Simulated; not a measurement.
# SnS (Herzenbergite): properties at the relaxed cell, part 2 of 4

This session takes SnS (Herzenbergite) and sets out to compute bands, density of states and charges and relax it again with other functionals.

DFT PBE+D3(BJ), scalar-relativistic, plane waves, PAW. Earlier steps stand in the parts before. Steps at another level of theory say so in their titles or inputs.

## Step 3: Relaxing with PBEsol

The COD cell was measured well above room temperature, so it is larger than a cold one.

The input, input.yaml:

```yaml
crystal:
  lattice:
    - [2.0274464427, -5.6726331106, 0.0]
    - [2.0274464427, 5.6726331106, 0.0]
    - [0.0, 0.0, 4.0613781577]
  atoms:
    - { symbol: Sn, position: [0.8768308788, 0.1231691212, 0.25] }
    - { symbol: Sn, position: [0.1231691212, 0.8768308788, 0.75] }
    - { symbol: S, position: [0.6478333128, 0.3521666872, 0.25] }
    - { symbol: S, position: [0.3521666872, 0.6478333128, 0.75] }
basis:
  ecutwfc: 420
kpoints:
  mp_grid: { grid: [10, 10, 10] }
hamiltonian:
  xc: pbesol
scf:
  occupations: { method: gaussian, width: 0.02 }
output:
  forces: true
  stress: true
  eigenvalues: true
relax:
  adjacent_minimum: "off"
  f_tol: 0.005
  max_steps: 50
  cell: { stress_tol: 0.05 }
```

On the command line:

```
$ dft run input.yaml --threads 4 --pin off --max-ram 10240MiB --backend cpu --events-out ev --progress --plain --runs-dir out
```

The log of the run:

```text
Warning: RAYON_NUM_THREADS=4 ignored (pool sized by the plan → 4); use --threads N
Engine: dft, x86_64-unknown-linux-gnu
Pseudopotentials: kind: paw
Pseudopotential: Sn, paw, valence charge 14, recommended cutoff 420 eV (normal), Sn.paw
Pseudopotential: S, paw, valence charge 6, recommended cutoff 420 eV (normal), S.paw
Functional definition: PBEsol
  exchange = pbesol_x
  correlation = pbesol_c
Crystal: 4 atoms, lattice volume = 93.419 Å³
Basis set: ecut = 420 eV, 1829 PW (Γ), exchange–correlation on 90×90×60 points (8 copies of the dense FFT grid, shifted against one another)
Bands: 24, of which v1, the nominal top of the filled ones, is band 20 counted from 1 (19 counted from 0)
Symmetry: 8 space group operations
Space group: Cmcm (ITA 63), of the structure as read, at distance tolerance 4.5e-5 Å
k-points: 186 of 1000
Non-local potential: Sn, projectors of the file, l = 0: 2, l = 1: 2, l = 2: 2, l = 3: 2
Non-local potential: S, projectors of the file, l = 0: 2, l = 1: 2, l = 2: 2
PAW form: soft (Blöchl's): semilocal exchange-correlation on the pseudo side does not see the compensation charge
PAW frozen core: Sn, regenerated for the run's functional, and the local potential with it (the file was generated under x = pbe(κ = 0.804, μ = 0.2195149727645171), c = pbe(β = 0.06672455060314922))
PAW frozen core: S, regenerated for the run's functional, and the local potential with it (the file was generated under x = pbe(κ = 0.804, μ = 0.2195149727645171), c = pbe(β = 0.06672455060314922))
PAW one-centre angular grid: Sn, 590 points (default); XC on 64 Gauss nodes
PAW one-centre angular grid: S, 110 points (default); XC on 64 Gauss nodes
Initial density: superposition of atomic densities (neutral atoms: chi_scale 0, normalization atom), corrected by the library's trained network
Initial wavefunctions: pseudopotential atomic-orbital guess
Functional: x = pbesol(κ = 0.804, μ = 0.12345679012345678), c = pbesol(β = 0.046)
SCF iter   1: F=—  HF=-13671.262618 eV  |F-HF|=—  |Δ(HF+E_count)|=         —  Δρ=5.10e-3  dr2=4.11e-2  ethr=1.77e-3  ⟨swp⟩=6.9  Hψ=22292  notcnv=0
preconditioner: auto → Resta (q_TF=auto, 2.369 Å⁻¹)  ε∞=3.3  [insulator: Δε(μ)=0.063 eV  Ē_g=16.147 eV  σ=0.020 eV  W_gap=0.97  n_scr=26 (ndim 8)  ℏωp=24.3 eV  f_vac=0.000  D(μ)=0.01/eV (n_scr^D=0)  ε∞_Penn≈3.3]
SCF iter   2: F=—  HF=-13671.249589 eV  |F-HF|=—  |Δ(HF+E_count)|=   1.30e-2  Δρ=1.62e-3  dr2=2.64e-3  ethr=1.03e-4  ⟨swp⟩=2.1  Hψ=7541  notcnv=0
SCF iter   3: F=—  HF=-13671.248962 eV  |F-HF|=—  |Δ(HF+E_count)|=   6.27e-4  Δρ=5.58e-4  dr2=2.45e-4  ethr=6.59e-6  ⟨swp⟩=2.0  Hψ=8885  notcnv=0
SCF iter   4: F=—  HF=-13671.248985 eV  |F-HF|=—  |Δ(HF+E_count)|=   2.25e-5  Δρ=1.83e-4  dr2=2.88e-5  ethr=6.11e-7  ⟨swp⟩=1.7  Hψ=5596  notcnv=0
SCF iter   5: F=—  HF=-13671.248973 eV  |F-HF|=—  |Δ(HF+E_count)|=   1.13e-5  Δρ=2.49e-5  dr2=5.44e-7  ethr=7.20e-8  ⟨swp⟩=2.2  Hψ=7143  notcnv=0
SCF iter   6: F=-13671.248974 eV  HF=-13671.248974 eV  |F-HF|=4.70e-9  |Δ(HF+E_count)|=   3.07e-7  Δρ=4.06e-6  dr2=1.57e-8  ethr=2.50e-10  ⟨swp⟩=5.8  Hψ=20092  notcnv=0
SCF 1 converged in 6 iterations: F = -13671.248974 eV  dr2 = 1.57e-8
relax step   1: F+E_penalty+E_count = -13671.24897358 eV  Δ(F+E_penalty+E_count) = +0.000e0 eV  max|allowed force component| = 7.762e-2 eV/Å  Δτ_max = 0.0000 Å  P = -0.827 GPa  Ω = 93.419 Å³  (6 SCF iters, dr2 threshold 1.00e-7 eV, accepted)
Crystal: 4 atoms, lattice volume = 91.029 Å³
Basis set: ecut = 420 eV, 1773 PW (Γ), exchange–correlation on 90×90×60 points (8 copies of the dense FFT grid, shifted against one another)
Initial density: handed on by an earlier stage of this run
Initial wavefunctions: those handed on with the density
iter 1 solved again at ethr=2.79e-6 eV; its pass at ethr=3.10e-3 eV (dr2=1.12e-3 eV) is discarded
SCF iter   1: F=—  HF=-13671.248879 eV  |F-HF|=—  |Δ(HF+E_count)|=         —  Δρ=8.64e-4  dr2=9.92e-4  ethr=2.79e-6  ⟨swp⟩=2.0  Hψ=28847  notcnv=0
preconditioner: auto → Resta (q_TF=auto, 2.379 Å⁻¹)  ε∞=3.3  [insulator: Δε(μ)=0.072 eV  Ē_g=16.284 eV  σ=0.020 eV  W_gap=0.50  n_scr=26 (ndim 8)  ℏωp=24.6 eV  f_vac=0.000  D(μ)=0.11/eV (n_scr^D=0)  ε∞_Penn≈3.3]
SCF iter   2: F=—  HF=-13671.248693 eV  |F-HF|=—  |Δ(HF+E_count)|=   1.86e-4  Δρ=5.11e-4  dr2=2.92e-4  ethr=2.48e-6  ⟨swp⟩=1.4  Hψ=4546  notcnv=0
SCF iter   3: F=—  HF=-13671.248618 eV  |F-HF|=—  |Δ(HF+E_count)|=   7.57e-5  Δρ=8.89e-5  dr2=1.04e-5  ethr=7.29e-7  ⟨swp⟩=2.2  Hψ=5763  notcnv=0
SCF iter   4: F=—  HF=-13671.248619 eV  |F-HF|=—  |Δ(HF+E_count)|=   1.10e-6  Δρ=2.81e-5  dr2=7.56e-7  ethr=2.61e-8  ⟨swp⟩=2.8  Hψ=8339  notcnv=0
SCF iter   5: F=-13671.248619 eV  HF=-13671.248619 eV  |F-HF|=2.78e-8  |Δ(HF+E_count)|=   3.07e-7  Δρ=5.29e-6  dr2=4.72e-8  ethr=1.00e-9  ⟨swp⟩=6.4  Hψ=19991  notcnv=0
SCF 2 converged in 5 iterations: F = -13671.248619 eV  dr2 = 4.72e-8
relax step   2: F+E_penalty+E_count = -13671.24861892 eV  Δ(F+E_penalty+E_count) = +3.547e-4 eV  max|allowed force component| = 9.494e-2 eV/Å  Δτ_max = 0.0102 Å  P = +0.883 GPa  Ω = 91.029 Å³  energy of the carried Pulay correction = +4.933e-4 eV  (5 SCF iters, dr2 threshold 4.00e-7 eV, rejected (line search))
Crystal: 4 atoms, lattice volume = 92.280 Å³
Basis set: ecut = 420 eV, 1805 PW (Γ), exchange–correlation on 90×90×60 points (8 copies of the dense FFT grid, shifted against one another)
iter 1 solved again at ethr=1.09e-6 eV; its pass at ethr=3.10e-3 eV (dr2=4.35e-4 eV) is discarded
SCF iter   1: F=—  HF=-13671.252536 eV  |F-HF|=—  |Δ(HF+E_count)|=         —  Δρ=6.68e-4  dr2=3.64e-4  ethr=1.09e-6  ⟨swp⟩=2.4  Hψ=28843  notcnv=0
preconditioner: auto → Resta (q_TF=auto, 2.373 Å⁻¹)  ε∞=3.3  [insulator: Δε(μ)=0.029 eV  Ē_g=16.216 eV  σ=0.020 eV  W_gap=0.69  n_scr=26 (ndim 8)  ℏωp=24.4 eV  f_vac=0.000  D(μ)=0.09/eV (n_scr^D=0)  ε∞_Penn≈3.3]
SCF iter   2: F=—  HF=-13671.252471 eV  |F-HF|=—  |Δ(HF+E_count)|=   6.57e-5  Δρ=3.82e-4  dr2=1.19e-4  ethr=9.09e-7  ⟨swp⟩=1.0  Hψ=4464  notcnv=0
SCF iter   3: F=—  HF=-13671.252448 eV  |F-HF|=—  |Δ(HF+E_count)|=   2.28e-5  Δρ=4.56e-5  dr2=2.17e-6  ethr=2.98e-7  ⟨swp⟩=2.3  Hψ=6038  notcnv=0
SCF iter   4: F=—  HF=-13671.252434 eV  |F-HF|=—  |Δ(HF+E_count)|=   1.37e-5  Δρ=1.62e-5  dr2=2.08e-7  ethr=5.42e-9  ⟨swp⟩=2.5  Hψ=8202  notcnv=0
SCF iter   5: F=—  HF=-13671.252434 eV  |F-HF|=—  |Δ(HF+E_count)|=   1.03e-7  Δρ=4.12e-6  dr2=2.09e-8  ethr=5.21e-10  ⟨swp⟩=2.0  Hψ=8185  notcnv=0
SCF iter   6: F=—  HF=-13671.252434 eV  |F-HF|=—  |Δ(HF+E_count)|=   5.05e-9  Δρ=9.36e-7  dr2=1.06e-9  ethr=5.21e-11  ⟨swp⟩=2.0  Hψ=8184  notcnv=0
SCF iter   7: F=—  HF=-13671.252434 eV  |F-HF|=—  |Δ(HF+E_count)|=  2.04e-10  Δρ=2.67e-7  dr2=7.66e-11  ethr=2.66e-12  ⟨swp⟩=2.0  Hψ=8185  notcnv=0
SCF iter   8: F=-13671.252434 eV  HF=-13671.252434 eV  |F-HF|=1.09e-11  |Δ(HF+E_count)|=  1.64e-11  Δρ=8.54e-8  dr2=8.78e-12  ethr=1.00e-12  ⟨swp⟩=5.0  Hψ=16117  notcnv=0
SCF 3 converged in 8 iterations: F = -13671.252434 eV  dr2 = 8.78e-12
relax step   3: F+E_penalty+E_count = -13671.25243416 eV  Δ(F+E_penalty+E_count) = -3.461e-3 eV  max|allowed force component| = 1.431e-2 eV/Å  Δτ_max = 0.0002 Å  P = -0.077 GPa  Ω = 92.280 Å³  energy of the carried Pulay correction = +2.335e-4 eV  (8 SCF iters, accepted)
Crystal: 4 atoms, lattice volume = 92.247 Å³
iter 1 solved again at ethr=4.89e-8 eV; its pass at ethr=3.10e-3 eV (dr2=1.95e-5 eV) is discarded
SCF iter   1: F=—  HF=-13671.252485 eV  |F-HF|=—  |Δ(HF+E_count)|=         —  Δρ=1.43e-4  dr2=1.81e-5  ethr=4.89e-8  ⟨swp⟩=3.0  Hψ=26466  notcnv=0
preconditioner: auto → Resta (q_TF=auto, 2.374 Å⁻¹)  ε∞=3.3  [insulator: Δε(μ)=0.025 eV  Ē_g=16.228 eV  σ=0.020 eV  W_gap=0.60  n_scr=26 (ndim 8)  ℏωp=24.5 eV  f_vac=0.000  D(μ)=0.11/eV (n_scr^D=0)  ε∞_Penn≈3.3]
SCF iter   2: F=—  HF=-13671.252467 eV  |F-HF|=—  |Δ(HF+E_count)|=   1.72e-5  Δρ=7.56e-5  dr2=3.74e-6  ethr=4.53e-8  ⟨swp⟩=2.3  Hψ=6871  notcnv=0
SCF iter   3: F=—  HF=-13671.252466 eV  |F-HF|=—  |Δ(HF+E_count)|=   1.92e-6  Δρ=1.80e-5  dr2=2.74e-7  ethr=9.36e-9  ⟨swp⟩=1.6  Hψ=5306  notcnv=0
SCF iter   4: F=-13671.252465 eV  HF=-13671.252465 eV  |F-HF|=1.31e-10  |Δ(HF+E_count)|=   4.56e-8  Δρ=2.47e-6  dr2=4.29e-9  ethr=4.19e-11  ⟨swp⟩=4.4  Hψ=21329  notcnv=0
SCF 4 converged in 4 iterations: F = -13671.252465 eV  dr2 = 4.29e-9
relax step   4: F+E_penalty+E_count = -13671.25246546 eV  Δ(F+E_penalty+E_count) = -3.130e-5 eV  max|allowed force component| = 4.339e-3 eV/Å  Δτ_max = 0.0032 Å  P = -0.003 GPa  Ω = 92.247 Å³  energy of the carried Pulay correction = +2.403e-4 eV  (4 SCF iters, dr2 threshold 1.68e-8 eV, accepted)
Basis set: ecut = 420 eV, 1805 PW (Γ), exchange–correlation on 90×90×54 points (8 copies of the dense FFT grid, shifted against one another)
Initial wavefunctions: pseudopotential atomic-orbital guess (no wavefunctions were taken with the density)
iter 1 solved again at ethr=1.85e-7 eV; its pass at ethr=3.10e-3 eV (dr2=7.41e-5 eV) is discarded
SCF iter   1: F=—  HF=-13671.252224 eV  |F-HF|=—  |Δ(HF+E_count)|=         —  Δρ=1.26e-5  dr2=2.48e-8  ethr=1.85e-7  ⟨swp⟩=3.1  Hψ=33567  notcnv=0
eigensolver tolerance schedule: the retry pair's looser diagonalisation over-reported the residual by 2991.17 of it (diagonalisation noise at 0.22 of the residual, at the tolerance the schedule requests for it); recorded, not acted on — ethr = c·dr2/N_el stays at c = 1.0e-1
preconditioner: auto → Resta (q_TF=auto, 2.374 Å⁻¹)  ε∞=3.3  [insulator: Δε(μ)=0.024 eV  Ē_g=16.226 eV  σ=0.020 eV  W_gap=0.60  n_scr=26 (ndim 8)  ℏωp=24.5 eV  f_vac=0.000  D(μ)=0.11/eV (n_scr^D=0)  ε∞_Penn≈3.3]
SCF iter   2: F=—  HF=-13671.252221 eV  |F-HF|=—  |Δ(HF+E_count)|=   2.72e-6  Δρ=6.50e-6  dr2=7.24e-9  ethr=6.19e-11  ⟨swp⟩=3.3  Hψ=9281  notcnv=0
SCF iter   3: F=—  HF=-13671.252221 eV  |F-HF|=—  |Δ(HF+E_count)|=   9.60e-9  Δρ=1.29e-6  dr2=1.25e-9  ethr=1.81e-11  ⟨swp⟩=2.0  Hψ=8185  notcnv=0
SCF iter   4: F=—  HF=-13671.252221 eV  |F-HF|=—  |Δ(HF+E_count)|=  2.66e-10  Δρ=5.16e-7  dr2=1.40e-10  ethr=3.13e-12  ⟨swp⟩=3.0  Hψ=8191  notcnv=0
SCF iter   5: F=-13671.252221 eV  HF=-13671.252221 eV  |F-HF|=1.82e-12  |Δ(HF+E_count)|=  2.55e-11  Δρ=7.65e-8  dr2=5.96e-12  ethr=1.00e-12  ⟨swp⟩=5.4  Hψ=17886  notcnv=0
SCF 5 converged in 5 iterations: F = -13671.252221 eV  dr2 = 5.96e-12
relax step   5: F+E_penalty+E_count = -13671.25222136 eV  Δ(F+E_penalty+E_count) = +2.441e-4 eV  max|allowed force component| = 4.387e-3 eV/Å  Δτ_max = 0.0000 Å  P = -0.002 GPa  Ω = 92.247 Å³  stress off target by 3.58e-2 GPa  SCF on the basis re-selected at this cell (its energy is not comparable with the rows above)  (5 SCF iters)
basis re-selected at this cell: Δ(F+E_penalty+E_count) = +2.441e-4 eV, ΔP = +0.000 GPa vs the last step (what re-selecting the basis moved, of the pressure what is left beyond the Pulay correction that the steps carried, after the strain that the cell walked since its last selection, with what the two solves' SCF thresholds leave and, on support functions, any second-order correction that the steps lacked; it is no measure of the basis error at this ecutwfc). The dense FFT grid was sized anew with the basis: this SCF ran on 45×45×27 points, the steps before it on 45×45×30, so part of this shift can come from that change (see relax.cell in the input reference). This SCF's stress stands 3.58e-2 GPa from its target on what of the cell is left free (relax.cell.stress_tol is 5.00e-2 GPa) and its largest allowed force component is 4.39e-3 eV/Å (relax.f_tol is 5.00e-3 eV/Å): within both
SCF converged after 5 iterations
Free energy (F): -13671.252221 eV
Harris-Foulkes:  -13671.252221 eV  (|F-HF|=1.82e-12)
Internal energy: -13671.252200 eV  (E = F + TS)
E sigma→0 (E₀):  -13671.252211 eV
Entropy (-TS):   -0.000022 eV (-0.005 meV/atom)
Fermi energy:    9.135001 eV
--- Per-component energies (eV) ---
  E_band       = -181.438603
  E_kinetic    = 584.918718
  E_local      = -2058.251163  (includes V_loc(G=0)·N_el)
  E_nonlocal   = -4.235596
  E_hartree    = 1188.174088
  E_xc         = -952.429514
  E_vxc        = -370.138028  (∫ρ·V_xc dr)
  E_paw        = -9292.917272  (= ΣΔE_a)
  E_vpaw       = -710.080601  (= ΣTr[D̂ρ^β])
  E_aug_tail   = 0.000002  (compensation charges beyond the density's cutoff)
  E_ewald      = -3137.205041
  E_core_change = 0.693578  (= ΣΔE_core)
  E_smearing   = -0.000022  (= −TS)
  E_closure    = 0.000000  (closes the sum)
  Σ components = -13671.252221   (vs F -13671.252221, Δ=0.00e0)
--- Forces (eV/Å), atoms counted from 1 ---
  atom   1  Sn     0.00000000    -0.00438726     0.00000000
  atom   2  Sn    -0.00000000     0.00438726    -0.00000000
  atom   3  S     -0.00000000    -0.00258135    -0.00000000
  atom   4  S      0.00000000     0.00258135     0.00000000
  max |Σ_I F_I| component: 0.00e0 eV/Å
--- Stress (GPa, compression-positive) ---
        0.019982      -0.000000       0.000000
       -0.000000      -0.035763      -0.000000
        0.000000      -0.000000       0.008854
  P = ⅓ Tr σ = -0.0023 GPa (-0.023 kbar)
--- Band table (eV; the first three rows and the last of 186) ---
  k-point 0: bands = ["-12.4330", "-12.4267", "-12.4038", "-12.4027", "-12.4023", "-12.4002", "-12.3690", "-12.3570", "-12.3543", "-12.3109", "-5.2119", "-3.2627", "2.8990", "3.0815", "4.1413", "4.9642", "5.3509", "6.2137", "6.7697", "8.1924", "12.2728", "12.9582", "13.0952", "13.7429"]
  k-point 1: bands = ["-12.4293", "-12.4256", "-12.4092", "-12.4045", "-12.4022", "-12.3952", "-12.3686", "-12.3562", "-12.3536", "-12.3133", "-5.1496", "-3.2648", "2.5904", "3.1278", "3.9175", "5.2161", "5.4285", "6.2801", "6.9509", "8.1329", "12.2906", "12.7302", "13.1200", "13.3785"]
  k-point 2: bands = ["-12.4230", "-12.4202", "-12.4122", "-12.4091", "-12.4070", "-12.3861", "-12.3681", "-12.3543", "-12.3520", "-12.3201", "-4.9672", "-3.2896", "2.0144", "3.0416", "3.6471", "5.6244", "5.6533", "6.4620", "7.3635", "7.9838", "11.8411", "11.9424", "12.3570", "13.2392"]
  k-point 185: bands = ["-12.4200", "-12.4200", "-12.4142", "-12.4142", "-12.3902", "-12.3902", "-12.3546", "-12.3546", "-12.3381", "-12.3381", "-3.8626", "-3.8626", "0.8086", "0.8086", "6.6079", "6.6079", "6.8306", "6.8306", "7.7874", "7.7874", "10.8790", "10.8790", "11.2739", "11.2739"]
--- Relaxed structure (4 steps of the walk, 3 accepted, 1 SCFs on fresh bases) ---
  F+E_penalty+E_count = -13671.25222136 eV   max|allowed force component| = 4.387e-3 eV/Å   (the final SCF, on the basis selected at the relaxed cell)
  cell:  # Å, volume = 92.2470 Å³
    - [2.018868561223344, -5.656341243645236, 1.0950522473085326e-18]
    - [2.018868561223344, 5.656341243645236, 1.095052247308536e-18]
    - [2.193607281106001e-18, 1.2067003839168386e-33, 4.039044843323425]
  atoms:
    - { symbol: Sn, position: [0.876566291000736, 0.12343370899926398, 0.25] }
    - { symbol: Sn, position: [0.12343370899926398, 0.876566291000736, 0.75] }
    - { symbol: S, position: [0.6477329875018898, 0.3522670124981102, 0.25] }
    - { symbol: S, position: [0.3522670124981102, 0.6477329875018898, 0.75] }
```

It took 28 s on 4 threads of Intel Xeon Platinum 8488C (Sapphire Rapids), shared host; peak memory 0.75 GiB.

The steps of the relaxation:

```
step  energy from step 1 (eV/cell)  largest force component (eV/Å)  pressure (GPa)  volume (Å³)
   1                        0.0000                          0.0776           -0.83        93.42
   2                        0.0004                          0.0949            0.88        91.03
   3                       -0.0035                          0.0143           -0.08        92.28
   4                       -0.0035                          0.0043            0.00        92.25
   5                       -0.0032                          0.0044            0.00        92.25
```

Step 1 is the start. Step 5 repeats the geometry before it on a plane-wave basis chosen anew for that cell, so its energy need not be comparable with the rows above. Step 2 was tried and not accepted.

Lengths and angles in the start's conventional setting:

|  | before | after | change |
| --- | --- | --- | --- |
| a (Å) | 4.055 | 4.038 | -0.4 % |
| b (Å) | 11.345 | 11.313 | -0.3 % |
| c (Å) | 4.061 | 4.039 | -0.5 % |
| volume (Å³/atom) | 23.35 | 23.06 | -1.3 % |
| shortest distance (Å) | 2.598 | 2.589 | -0.4 % |
| space group (0.01 Å) | Cmcm | Cmcm | same |

The run keeps the 8 symmetry operations of the start, so it could not have lowered the symmetry.

(Continued in part 3 of 4.)
